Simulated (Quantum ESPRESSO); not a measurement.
# NaMgF3 (Pm-3m) in Quantum ESPRESSO: equation of state

Aim: energy against volume of NaMgF3 in PBE, for its equilibrium volume and stiffness.

Program: Quantum ESPRESSO 7.5. These are calculated values, not measurements. Logs are shortened: lines on timing, memory, paths and dates and some standing lists are left out, and cuts for length are marked.

### 1 The crystal as given

It takes space group Pm-3m (No. 221, cubic). The conventional cell has a = 3.951 Å, b = 3.951 Å, c = 3.951 Å, α = 90.00°, β = 90.00°, γ = 90.00°. Mg (site symmetry m-3m) has 6 F at 1.98 Å as nearest neighbours. Around Na (site symmetry m-3m) lie 12 F at 2.79 Å. F (site symmetry 4/mmm) is surrounded by 2 Mg at 1.98 Å.

The cell comes from a database or a generator and needn't be the stable form of this composition.

### 2 Single point, PBE, 11.59 Å³/atom

File pw.in:

```
&CONTROL
  calculation = 'scf'
  prefix = 'pwscf'
  outdir = './tmp'
  pseudo_dir = './pseudo'
  tprnfor = .true.
  tstress = .true.
  disk_io = 'nowf'
/
&SYSTEM
  ibrav = 0
  nat = 5
  ntyp = 3
  ecutwfc = 55
  ecutrho = 440
  nbnd = 24
  occupations = 'smearing'
  smearing = 'fd'
  degauss = 0.00367493
/
&ELECTRONS
  conv_thr = 1d-09
  electron_maxstep = 120
  mixing_beta = 0.5
/
ATOMIC_SPECIES
Mg    24.3050 Mg.pbe-n-kjpaw_psl.0.3.0.UPF
Na    22.9898 na_pbe_v1.5.uspp.F.UPF
F     18.9984 f_pbe_v1.4.uspp.F.UPF
CELL_PARAMETERS angstrom
   3.8701870022    0.0000000000    0.0000000000
   0.0000000000    3.8701870022    0.0000000000
   0.0000000000    0.0000000000    3.8701870022
ATOMIC_POSITIONS crystal
Mg     0.5000000000    0.5000000000    0.5000000000
Na     0.0000000000    0.0000000000    0.0000000000
F      0.0000000000    0.5000000000    0.5000000000
F      0.5000000000    0.0000000000    0.5000000000
F      0.5000000000    0.5000000000    0.0000000000
K_POINTS automatic
7 7 7 0 0 0
```

Potentials or basis: SSSP 1.3 efficiency PBE.

Run with:

```
OMP_NUM_THREADS=1 pw.x -in pw.in > pw.out
```

pw.out:

```text
This program is part of the open-source Quantum ESPRESSO suite
     for quantum simulation of materials; please cite
         "P. Giannozzi et al., J. Phys.:Condens. Matter 21 395502 (2009);
         "P. Giannozzi et al., J. Phys.:Condens. Matter 29 465901 (2017);
         "P. Giannozzi et al., J. Chem. Phys. 152 154105 (2020);
     in publications or presentations arising from this work. More details at

     file Mg.pbe-n-kjpaw_psl.0.3.0.UPF: wavefunction(s)  3S renormalized
     Message from routine setup:
     using ibrav=0 with symmetry is DISCOURAGED, use correct ibrav instead

     G-vector sticks info
     --------------------
     sticks:   dense  smooth     PW     G-vecs:    dense   smooth      PW
     Sum        1885     949    277                61205    21631    3407

     Using Slab Decomposition

     bravais-lattice index     =            0
     lattice parameter (alat)  =       7.3136  a.u.
     unit-cell volume          =     391.1942 (a.u.)^3
     number of atoms/cell      =            5
     number of atomic types    =            3
     number of electrons       =        32.00
     number of Kohn-Sham states=           24
     kinetic-energy cutoff     =      55.0000  Ry
     charge density cutoff     =     440.0000  Ry
     scf convergence threshold =      1.0E-09
     mixing beta               =       0.5000
     number of iterations used =            8  plain     mixing
     Exchange-correlation=  SLA  PW   PBX  PBC
                           (   1   4   3   4   0   0   0)

     celldm(1)=   7.313593  celldm(2)=   0.000000  celldm(3)=   0.000000
     celldm(4)=   0.000000  celldm(5)=   0.000000  celldm(6)=   0.000000

     crystal axes: (cart. coord. in units of alat)
               a(1) = (   1.000000   0.000000   0.000000 )
               a(2) = (   0.000000   1.000000   0.000000 )
               a(3) = (   0.000000   0.000000   1.000000 )

     reciprocal axes: (cart. coord. in units 2 pi/alat)
               b(1) = (  1.000000  0.000000  0.000000 )
               b(2) = (  0.000000  1.000000  0.000000 )
               b(3) = (  0.000000  0.000000  1.000000 )

     PseudoPot. # 1 for Mg read from file:
     Mg.pbe-n-kjpaw_psl.0.3.0.UPF
     Pseudo is Projector augmented-wave + core cor, Zval =  2.0
     Generated using "atomic" code by A. Dal Corso  v.5.0.99 svn rev. 10869
     Shape of augmentation charge: PSQ
     Using radial grid of 1129 points,  4 beta functions with:
                l(1) =   0
                l(2) =   0
                l(3) =   1
                l(4) =   1
     Q(r) pseudized with 0 coefficients

     PseudoPot. # 2 for Na read from file:
     na_pbe_v1.5.uspp.F.UPF
     Pseudo is Ultrasoft, Zval =  9.0
     Generated by new atomic code, or converted to UPF format
     Using radial grid of  819 points,  5 beta functions with:
                l(1) =   0
                l(2) =   0
                l(3) =   1
                l(4) =   1
                l(5) =   2
     Q(r) pseudized with  8 coefficients,  rinner =    1.250   1.250   1.250
                                                       1.250   1.250

     PseudoPot. # 3 for F  read from file:
     f_pbe_v1.4.uspp.F.UPF
     Pseudo is Ultrasoft, Zval =  7.0
     Generated by new atomic code, or converted to UPF format
     Using radial grid of  799 points,  4 beta functions with:
                l(1) =   0
                l(2) =   0
                l(3) =   1
                l(4) =   1
     Q(r) pseudized with  8 coefficients,  rinner =    0.950   0.950   0.950

     atomic species   valence    mass     pseudopotential
     Mg                2.00    24.30500     Mg( 1.00)
     Na                9.00    22.98980     Na( 1.00)
     F                 7.00    18.99840     F ( 1.00)

     48 Sym. Ops., with inversion, found

   Cartesian axes

     site n.     atom                  positions (alat units)
         1        Mg     tau(   1) = (   0.5000000   0.5000000   0.5000000  )
         2        Na     tau(   2) = (   0.0000000   0.0000000   0.0000000  )
         3        F      tau(   3) = (   0.0000000   0.5000000   0.5000000  )
         4        F      tau(   4) = (   0.5000000   0.0000000   0.5000000  )
         5        F      tau(   5) = (   0.5000000   0.5000000   0.0000000  )

     number of k points=    20  Fermi-Dirac smearing, width (Ry)=  0.0037
                       cart. coord. in units 2pi/alat
        k(    1) = (   0.0000000   0.0000000   0.0000000), wk =   0.0058309
        k(    2) = (   0.0000000   0.0000000   0.1428571), wk =   0.0349854
        k(    3) = (   0.0000000   0.0000000   0.2857143), wk =   0.0349854
        k(    4) = (   0.0000000   0.0000000   0.4285714), wk =   0.0349854
        k(    5) = (   0.0000000   0.1428571   0.1428571), wk =   0.0699708
        k(    6) = (   0.0000000   0.1428571   0.2857143), wk =   0.1399417
[... 12 lines left out ...]
        k(   19) = (   0.2857143   0.4285714   0.4285714), wk =   0.1399417
        k(   20) = (   0.4285714   0.4285714   0.4285714), wk =   0.0466472

     Dense  grid:    61205 G-vectors     FFT dimensions: (  50,  50,  50)

     Smooth grid:    21631 G-vectors     FFT dimensions: (  36,  36,  36)

     Initial potential from superposition of free atoms

     starting charge      31.9928, renormalised to      32.0000
     Starting wfcs are   21 randomized atomic wfcs +    3 random wfcs

     Self-consistent Calculation

     iteration #  1     ecut=    55.00 Ry     beta= 0.50
     Davidson diagonalization with overlap
     ethr =  1.00E-02,  avg # of iterations =  4.7

     total energy              =    -275.36183213 Ry
     estimated scf accuracy    <       0.51824770 Ry

     iteration #  2     ecut=    55.00 Ry     beta= 0.50
     Davidson diagonalization with overlap
     ethr =  1.62E-03,  avg # of iterations =  2.0

     total energy              =    -275.49765770 Ry
     estimated scf accuracy    <       0.06942087 Ry

     iteration #  3     ecut=    55.00 Ry     beta= 0.50
     Davidson diagonalization with overlap
     ethr =  2.17E-04,  avg # of iterations =  2.1

     total energy              =    -275.50916391 Ry
     estimated scf accuracy    <       0.00527428 Ry

     iteration #  4     ecut=    55.00 Ry     beta= 0.50
     Davidson diagonalization with overlap
     ethr =  1.65E-05,  avg # of iterations =  6.6

     total energy              =    -275.51033430 Ry
     estimated scf accuracy    <       0.00003332 Ry

     iteration #  5     ecut=    55.00 Ry     beta= 0.50
     Davidson diagonalization with overlap
     ethr =  1.04E-07,  avg # of iterations =  4.2

     total energy              =    -275.51035739 Ry
     estimated scf accuracy    <       0.00000632 Ry

     iteration #  6     ecut=    55.00 Ry     beta= 0.50
     Davidson diagonalization with overlap
     ethr =  1.98E-08,  avg # of iterations =  2.0

     total energy              =    -275.51035909 Ry
     estimated scf accuracy    <       0.00000039 Ry

     iteration #  7     ecut=    55.00 Ry     beta= 0.50
     Davidson diagonalization with overlap
     ethr =  1.22E-09,  avg # of iterations =  3.9

     total energy              =    -275.51035940 Ry
     estimated scf accuracy    <       0.00000005 Ry

     iteration #  8     ecut=    55.00 Ry     beta= 0.50
     Davidson diagonalization with overlap
     ethr =  1.47E-10,  avg # of iterations =  3.4

     total energy              =    -275.51035944 Ry
     estimated scf accuracy    <          1.3E-09 Ry

     iteration #  9     ecut=    55.00 Ry     beta= 0.50
     Davidson diagonalization with overlap
     ethr =  4.03E-12,  avg # of iterations =  2.0

     End of self-consistent calculation

          k = 0.0000 0.0000 0.0000 (  2721 PWs)   bands (ev):

   -47.1187 -19.3346 -19.0258 -19.0258 -19.0258 -18.4540 -18.4540  -1.6528
    -1.6528  -1.6528   0.4448   0.4448   0.4448   0.6842   0.6842   0.6842
     7.3597  14.9235  14.9235  15.1387  17.1199  17.1199  17.1199  17.6990

          k = 0.0000 0.0000 0.1429 (  2689 PWs)   bands (ev):

   -47.1186 -19.3260 -19.0255 -19.0255 -19.0033 -18.4768 -18.4521  -1.6181
    -1.5976  -1.5976   0.3958   0.3958   0.4024   0.4606   0.6501   0.6501
     7.7154  14.1737  15.1805  15.3458  16.8991  16.8991  17.9189  17.9192

          k = 0.0000 0.0000 0.2857 (  2709 PWs)   bands (ev):

   -47.1184 -19.3144 -19.0247 -19.0247 -18.9269 -18.5459 -18.4478  -1.4926
    -1.4557  -1.4557  -0.0557   0.2315   0.2315   0.3090   0.6103   0.6103
     8.6414  12.8164  15.8181  15.9748  16.6062  16.6062  18.2038  18.2038

          k = 0.0000 0.0000 0.4286 (  2718 PWs)   bands (ev):

   -47.1183 -19.3115 -19.0241 -19.0241 -18.8053 -18.6553 -18.4444  -1.3137
    -1.3137  -1.2657  -0.5699   0.0538   0.0538   0.2359   0.5970   0.5970
     9.8829  11.3808  16.4169  16.4378  16.4378  16.6265  18.3605  18.3605

          k = 0.0000 0.1429 0.1429 (  2700 PWs)   bands (ev):

   -47.1185 -19.3131 -19.0415 -19.0251 -18.9690 -18.4838 -18.4652  -1.7256
    -1.5420  -1.4099   0.1038   0.3639   0.3756   0.4685   0.5995   0.6588
     8.0429  14.2281  14.5465  15.5231  16.8029  17.2660  17.9363  18.1145

          k = 0.0000 0.1429 0.2857 (  2704 PWs)   bands (ev):

   -47.1184 -19.2917 -19.0491 -19.0244 -18.8963 -18.5427 -18.4682  -1.7349
    -1.3982  -1.1641  -0.3533   0.1428   0.2269   0.4766   0.5331   0.6287
     8.9125  12.9967  14.8767  16.1117  16.6133  17.1514  18.2446  18.3775

          k = 0.0000 0.1429 0.4286 (  2712 PWs)   bands (ev):

   -47.1182 -19.2824 -19.0476 -19.0237 -18.7908 -18.6408 -18.4669  -1.6542
    -1.2533  -0.9349  -0.7508  -0.0880   0.0554   0.4970   0.5126   0.5652
    10.0959  11.5902  15.2764  16.4835  16.5552  17.2691  18.3422  18.4001

          k = 0.0000 0.2857 0.2857 (  2694 PWs)   bands (ev):

   -47.1182 -19.2425 -19.0812 -19.0236 -18.8357 -18.5441 -18.5185  -1.8970
    -1.2482  -0.8509  -0.8112   0.0707   0.1880   0.3390   0.3679   0.8145
     9.6534  13.3188  13.6631  16.3259  16.6157  17.2130  18.4373  18.5112
[... 43 lines left out ...]
          k = 0.1429 0.4286 0.4286 (  2687 PWs)   bands (ev):

   -47.1179 -19.1288 -19.1042 -19.0255 -18.7348 -18.5976 -18.5962  -2.3352
    -1.3302  -0.7313  -0.6027  -0.5163  -0.0955   0.4942   0.4952   1.0831
    11.5629  12.9143  12.9644  15.1100  15.9757  17.6607  17.6899  18.5421

          k = 0.2857 0.2857 0.2857 (  2701 PWs)   bands (ev):

   -47.1180 -19.1792 -19.0520 -19.0520 -18.7858 -18.5673 -18.5673  -2.3462
    -0.9125  -0.8834  -0.8834  -0.3555  -0.3555   0.7876   0.7876   0.8606
    10.4289  13.7309  14.0440  14.0440  16.8814  16.8814  16.8866  18.9343

          k = 0.2857 0.2857 0.4286 (  2706 PWs)   bands (ev):

   -47.1178 -19.1386 -19.0727 -19.0344 -18.7340 -18.6188 -18.5815  -2.4971
    -1.1344  -0.9364  -0.8255  -0.4631  -0.1680   0.8066   0.8110   0.9521
    11.2187  12.7329  14.0053  14.7456  15.9907  16.3428  17.2741  18.4146

          k = 0.2857 0.4286 0.4286 (  2689 PWs)   bands (ev):

   -47.1177 -19.0918 -19.0711 -19.0329 -18.7077 -18.6270 -18.6250  -2.6999
    -1.2733  -0.9875  -0.9819  -0.3216  -0.1034   0.8747   0.8756   1.0891
    11.6886  13.1892  13.4212  14.8298  15.2256  16.3612  16.4965  18.0650

          k = 0.4286 0.4286 0.4286 (  2677 PWs)   bands (ev):

   -47.1176 -19.0565 -19.0409 -19.0409 -18.6830 -18.6543 -18.6543  -2.9313
    -1.2420  -1.2006  -1.2006  -0.1007  -0.1007   1.0753   1.0753   1.1051
    11.7477  13.6260  14.1997  14.1997  15.2063  15.2063  15.6165  17.8055

     the Fermi energy is     2.6710 ev

!    total energy              =    -275.51035945 Ry
     estimated scf accuracy    <          4.5E-11 Ry
     smearing contrib. (-TS)   =      -0.00000000 Ry
     internal energy E=F+TS    =    -275.51035945 Ry

     The total energy is F=E-TS. E is the sum of the following terms:
     one-electron contribution =    -135.24885176 Ry
     hartree contribution      =      84.16355409 Ry
     xc contribution           =     -44.55158248 Ry
     ewald contribution        =    -148.57750778 Ry
     one-center paw contrib.   =     -31.29597152 Ry

     convergence has been achieved in   9 iterations

     Forces acting on atoms (cartesian axes, Ry/au):

     atom    1 type  1   force =     0.00000000    0.00000000    0.00000000
     atom    2 type  2   force =     0.00000000    0.00000000    0.00000000
     atom    3 type  3   force =     0.00000000    0.00000000    0.00000000
     atom    4 type  3   force =     0.00000000    0.00000000    0.00000000
     atom    5 type  3   force =     0.00000000    0.00000000    0.00000000

     Total force =     0.000000     Total SCF correction =     0.000000

     Computing stress (Cartesian axis) and pressure

          total   stress  (Ry/bohr**3)                   (kbar)     P=       51.75
   0.00035179   0.00000000   0.00000000           51.75        0.00        0.00
   0.00000000   0.00035179   0.00000000            0.00       51.75        0.00
   0.00000000   0.00000000   0.00035179            0.00        0.00       51.75

=------------------------------------------------------------------------------=
   JOB DONE.
=------------------------------------------------------------------------------=
```

Wall time 24 s (1 thread of Arm Neoverse V1, shared host); peak memory 0.19 GiB.

Results:

```
Free energy            : -3748.5094 eV
Pressure               : 5.2 GPa
Band gap on the k mesh : 6.25 eV, indirect (least direct gap 6.68 eV)
```

Caveat: an odd mesh through Γ misses points on the zone boundary, where band edges often lie.

### 3 Single point, PBE, 11.84 Å³/atom

Edit pw.in of step 2 so:

```diff
@@ -30,5 +30,5 @@
 CELL_PARAMETERS angstrom
-   3.8701870022    0.0000000000    0.0000000000
-   0.0000000000    3.8701870022    0.0000000000
-   0.0000000000    0.0000000000    3.8701870022
+   3.8974427382    0.0000000000    0.0000000000
+   0.0000000000    3.8974427382    0.0000000000
+   0.0000000000    0.0000000000    3.8974427382
 ATOMIC_POSITIONS crystal
```

Potentials or basis: SSSP 1.3 efficiency PBE.

Run with:

```
OMP_NUM_THREADS=1 pw.x -in pw.in > pw.out
```

It took 24 s on 1 thread of Arm Neoverse V1, shared host; peak memory 0.19 GiB.

Results (log left out):

```yaml
Free_energy: -3748.5420 eV
Pressure: 3.3 GPa
Band_gap_on_the_k_mesh: 6.15 eV, indirect (least direct gap 6.57 eV)
```

Caveat: an odd mesh through Γ misses points on the zone boundary, where band edges often lie.

(Continued in part 2 of 2.)
